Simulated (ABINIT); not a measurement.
The system is TiPd.

```xyz
2
Lattice="2.8147 0.0000 0.0000 0.0000 2.8147 0.0000 0.0000 0.0000 3.8658" Properties=species:S:1:pos:R:3 pbc="T T T"
Pd    1.4074    1.4074    1.9329
Ti    0.0000    0.0000    0.0000
```

The cell comes from a database or a generator and needn't be the stable form of this composition.

```yaml
Program: ABINIT 10.8.3 (patched build)
Task: single point
Functional: PBEsol
Potentials_or_basis: PseudoDojo NC SR PBEsol v0.4.1 standard
Cutoff: 1143 eV
k_mesh: 9 × 9 × 7
Occupations: fermi-dirac, width 0.05 eV
Spin: no spin polarisation
```

On this cell: pressure -4.0 GPa; largest force under 0.003 eV/Å; band gap on the k mesh none (metal or under the smearing width).

The same run follows on a disturbed copy (atoms moved at random, drawn with an rms of 0.05 Å):

```
Pd Ti
1.0
     2.81471    0.00000    0.00000
     0.00000    2.81471    0.00000
     0.00000    0.00000    3.86576
Pd Ti
1 1
Cartesian
  1.4393 1.3769 1.9332
  -0.0116 -0.0211 0.0764
```

Problem. What does the disturbed cell give?

Solution. The energy (extrapolated to zero smearing) moves by +9.9 meV/atom; pressure -3.5 GPa; largest force 0.463 eV/Å; band gap on the k mesh none (metal or under the smearing width).

Forces in eV/Å, atoms in the order of the input:
```
Pd  -0.139  0.030  0.441
Ti   0.139 -0.030 -0.441
```

Stress tensor (GPa, compression positive):
```
-3.19 -0.01 -0.26
-0.01 -3.14  0.06
-0.26  0.06 -4.21
```

Timing: of two timed runs behind this (PBEsol single point; inputs of 2 atoms), the shorter needed 2.4 min of wall time and the longer 11 min, on one thread of Arm Neoverse V1. Launch command: `abinit run.abi > log 2>&1`. The hosts were shared with other jobs.
